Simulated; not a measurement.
## NMR crystallography of KCl with Rb replacing K: given against relaxed positions

Start: a supercell of KCl (CsCl type, Pm-3m) built from a computed structure from the Materials Project (it need not be an observed phase), with all atoms left at the host's positions.

Space group Fm-3m (No. 225); a = 15.3568 Å.

```
site  Wyckoff  site symmetry       x       y       z
  Rb       4a           m-3m  0.0000  0.0000  0.0000
  K2      24d           m.mm  0.0000  0.2500  0.2500
  K5       8c           -43m  0.2500  0.2500  0.2500
  K8      24e           4m.m  0.2500  0.5000  0.5000
 K12       4b           m-3m  0.5000  0.5000  0.5000
Cl17      32f            .3m  0.1250  0.1250  0.1250
Cl21      32f            .3m  0.3750  0.3750  0.3750
```

One atom of each set is listed; the run and its k-mesh use a cell of 32 atoms with edges of 10.86, 10.86, 10.86 Å.

Level of theory: DFT, PBE, plane waves and PAW, scalar-relativistic, 420 eV cutoff, Γ-centred 2×2×2 k-points, Fermi–Dirac smearing 0.01 eV.

The largest force at the start is 0.10 eV/Å. Relaxing the ions at fixed cell moves them by 0.039 Å at most (atom 29, Cl) and 0.021 Å rms.

```tsv
site	moved (Å)	first shell before	first shell after	V_zz before (10²¹ V/m²)	η before
Rb	0.000	8 Cl at 3.32 Å	8 Cl at 3.36 Å	0.00	–
K2	0.000	8 Cl at 3.32 Å	8 Cl at 3.31–3.33 Å	-0.008	0.67
K8	0.015	8 Cl at 3.32 Å	8 Cl at 3.31–3.35 Å	0.028	0.00
Cl17	0.039	1 Rb at 3.32 Å, 7 K at 3.32 Å	7 K at 3.29–3.35 Å, 1 Rb at 3.36 Å	-0.41	0.00
Cl21	0.009	8 K at 3.32 Å	8 K at 3.31–3.33 Å	-0.011	0.00
```

Question: How do the gradients change?

Answer: 

```
site  V_zz after  η after  change of V_zz
  Rb        0.00        –            0.00
  K2      -0.064     0.65           -0.06
  K8       0.081     0.00           +0.05
Cl17       -0.33     0.00           +0.08
Cl21      -0.080     0.00           -0.07
```

The largest change of V_zz is on Cl17, from -0.41 to -0.33. Other sites without a gradient aren't listed.

The defect repeats with the cell of 32 atoms, so it feels its images: sites between two images don't show the values beside a lone defect, and zeros or small values of η there can come from the images' arrangement. Without spin–orbit coupling (the program notes it for Rb) the gradients can shift by some per cent, and by up to a factor of two, as the program warns.
Before: The neighbours have not yet relaxed around the defect (largest force 0.10 eV/Å), so a real crystal will differ.
After: The relaxation keeps the site symmetry m-3m of the start, so the impurity can't leave its site; a start off the site could end lower.

Time and hardware: of two timed runs behind this (inputs of 32 atoms), the shorter needed 45 s of wall time and the longer 91 s, on one thread of Arm Neoverse V2. Launch command: `dft run input.yaml --threads 1 --pin off --max-ram 3072MiB --backend cpu --events-out ev --progress --plain --runs-dir out`. The machines were shared, and the program was a development build.
